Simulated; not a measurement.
From the elastic tensor of GaAs at 3 GPa (stress–strain coefficients) to moduli and sound speeds

Level of theory: DFT PBE, scalar-relativistic, plane waves, PAW. Settings: 420 eV plane-wave cutoff, Γ-centred 12×12×6 mesh, fixed occupations. No spin polarisation.

The structure is hexagonal, space group P6_3mc (No. 186). The conventional cell has a = 3.989 Å, b = 3.989 Å, c = 6.580 Å, α = 90.00°, β = 90.00°, γ = 120.00°. Around Ga (site symmetry 3m) lie 4 As at 2.45 to 2.46 Å. As (site symmetry 3m) is surrounded by 4 Ga at 2.45 to 2.46 Å.

Relaxed-ion constants (GPa, on the Cartesian axes of the calculation):
```
136.1  50.8  34.2   0.0   0.0   0.0
 50.8 136.1  34.2   0.0   0.0   0.0
 34.2  34.2 159.0   0.0   0.0   0.0
  0.0   0.0   0.0  33.9   0.0   0.0
  0.0   0.0   0.0   0.0  33.9   0.0
  0.0   0.0   0.0   0.0   0.0  42.7
```

Density 5.298 g/cm³; 4 atoms in 90.66 Å³.

The values that follow are for a polycrystal of randomly turned grains, by Hill's mean where one number stands.

With S = C⁻¹: B_V = (C11+C22+C33+2(C12+C13+C23))/9, G_V = (C11+C22+C33−C12−C13−C23+3(C44+C55+C66))/15, 1/B_R = S11+S22+S33+2(S12+S13+S23), 15/G_R = 4(S11+S22+S33−S12−S13−S23)+3(S44+S55+S66); Hill is their mean. Then v_l = √((B+4G/3)/ρ), v_t = √(G/ρ), v_m = [(2/v_t³+1/v_l³)/3]^(−1/3) and Θ = (ħ/k_B)·v_m·(6π²n/V)^(1/3) for n atoms in the volume V; E = 9BG/(3B+G), ν = (3B−2G)/(2(3B+G)) and A^U = 5G_V/G_R + B_V/B_R − 6.

* Bulk modulus, Voigt / Reuss / Hill: 74.4 / 74.4 / 74.4 GPa
* Shear modulus, Voigt / Reuss / Hill: 42.9 / 40.9 / 41.9 GPa
* Young's modulus: 106 GPa
* Poisson ratio: 0.263
* Pugh ratio B/G: 1.78
* Universal anisotropy index: 0.24
* Longitudinal and transverse sound speeds: 4958 and 2812 m/s
* Debye temperature from the mean sound speed: 329 K

This wurtzite form isn't the usual stable structure of the compound at low pressure.

Cost: 1 run of about 7.4 core-minutes, on AMD EPYC 9R45 (Zen 5) (shared hosts).